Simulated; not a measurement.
# Rb2CO3 and a variant

Base: a COD entry, ions relaxed with PBE at fixed cell.

```xyz
24
Lattice="5.8745 0.0000 0.0000 0.0000 10.1290 0.0000 -0.9275 0.0000 7.2481" Properties=species:S:1:pos:R:3 pbc="T T T"
Rb    1.0446    7.8047    3.8302
Rb    3.4387    2.7402    7.0420
Rb    3.9024    2.3243    3.4180
Rb    1.5083    7.3888    0.2061
Rb    0.7721    4.2321    5.0489
Rb    3.7111    9.2966    5.8233
Rb    4.1749    5.8969    2.1992
Rb    1.2359    0.8324    1.4249
C     1.2175    4.2267    1.8463
C     4.1932    9.2912    1.7778
C     3.7295    5.9023    5.4019
C     0.7538    0.8378    5.4704
O     0.1286    3.5285    1.9945
O     5.2822    8.5930    1.6296
O     4.8185    6.6005    5.2537
O    -0.3352    1.5360    5.6186
O     1.2478    5.4583    2.2721
O     4.1629    0.3938    1.3520
O     3.6992    4.6707    4.9760
O     0.7841    9.7352    5.8962
O     2.2679    3.6976    1.2981
O     3.1429    8.7621    2.3259
O     2.6791    6.4314    5.9500
O     1.8041    1.3669    4.9222
```

Atoms are numbered from 1 in the order listed; like atoms form one site, named after its first atom.

Method: Kohn–Sham DFT, PBE, plane waves and PAW, scalar-relativistic, 420 eV cutoff, Γ-centred 4×2×3 k-points, Fermi–Dirac smearing 0.02 eV.

(1) Variant: xy engineering shear strain of -3 %, ions relaxed. What happens to the gradients (10²¹ V/m²)?

## Answers

(1) 

| site | atoms | V_zz base | η base | V_zz variant | η variant |
| --- | --- | --- | --- | --- | --- |
| Rb1 | 1, 3 | 2.79 | 0.72 | -3.41 | 0.72 |
| Rb2 | 2, 4 | 2.79 | 0.72 | 2.77 | 0.37 |
| Rb5 | 5, 7 | 6.14 | 0.29 | 6.23 | 0.38 |
| Rb6 | 6, 8 | 6.14 | 0.29 | 5.93 | 0.19 |
| C9 | 9, 11 | 2.56 | 0.04 | 2.56 | 0.03 |
| C10 | 10, 12 | 2.56 | 0.04 | 2.56 | 0.04 |
| O13 | 13, 15 | -11.96 | 0.96 | -11.89 | 0.96 |
| O14 | 14, 16 | -11.96 | 0.96 | -12.03 | 0.96 |
| O17 | 17, 19 | -11.93 | 0.98 | -11.91 | 0.99 |
| O18 | 18, 20 | -11.93 | 0.98 | -11.95 | 0.98 |
| O21 | 21, 23 | -12.00 | 0.93 | -12.04 | 0.93 |
| O22 | 22, 24 | -12.00 | 0.93 | -11.97 | 0.92 |

The largest change of V_zz along a kept axis is on Rb6, from 6.14 to 5.93. The whole tensor moves most on Rb1, by 1.19 along its most changed direction. In per cent, |V_zz| changes by -3 to +2 on Rb, 0 on C, -1 to +1 on O (all sites that start above 0.5, bar those whose gradient vanishes or changes sign or whose main axis turns by over 40°). Where |V_zz| stays above 0.1 and the axes keep their order, η moves most on Rb2, from 0.72 to 0.37. On Rb1 the largest principal value lies along another axis in the second run, so the two V_zz can't be compared directly. The number of symmetry-distinct sites goes from 6 to 12.

Without spin–orbit coupling (the program notes it for Rb) the gradients can shift by some per cent, and by up to a factor of two, as the program warns.

Cost: of two timed runs behind this (inputs of 24 atoms), the shorter needed 62 s of wall time and the longer 74 s, on 4 threads of Arm Neoverse V1. Launch command: `dft run input.yaml --threads 4 --pin off --max-ram 8192MiB --backend cpu --events-out ev --progress --plain --runs-dir out`. The hosts were shared, and the program was a development build.
